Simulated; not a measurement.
**MnV: strain energy, fitted**

MnV, Pm-3m, a = 2.837 Å. The structure is a COD entry; whether it is the stable form wasn't checked. The program: PBEsol, PAW, 420 eV, Γ-centred 18×18×18 mesh on 2 atoms, Gaussian smearing 0.10 eV; no spin polarisation. Series: strain along c alone, the other axes held, atoms fixed by symmetry; x is the strain in per cent. y is the free energy over the unstrained cell, V0 = 11.417 Å³/atom.

```
x (%) y (meV/atom)
 -3.0         18.39
 -2.0          7.95
 -1.0          1.90
  0.0          0.00
  1.0          1.97
  2.0             ?
  3.0         16.38
```

Problem. Fit y = c2 x² + c3 x³ to the other rows, turn c2 into a modulus, and predict the missing energy.

Solution. Least squares on the rows shown. y = 1.9301 x² − 0.036769 x³. In eV per unit strain² c2 is 19.30; this is C33 with relaxed ions (E = ½ C33 V0 ε²): 2 × 19.30 × 160.2 / (11.417) = 542 GPa. The unstrained cell keeps some stress along the strain, worth a slope of 0.08 meV/atom per %, which the form leaves out. At x = 2.0 the fit asked for gives 7.43 meV/atom. The run gave 7.52 meV/atom, so the fit is 0.09 meV/atom too low, within twice the rms miss on the fitted rows (0.06 meV/atom).

Cost: 7 of the runs behind this (PBEsol single point; inputs of 2 atoms) took 5.5 to 14 s of wall time each (median 13 s), on one thread of Arm Neoverse V2. Launch command: `dft run input.yaml --threads 1 --pin off --max-ram 2560MiB --backend cpu --events-out ev --progress --plain --runs-dir out`. The hosts were shared with other jobs. The program was a development build.
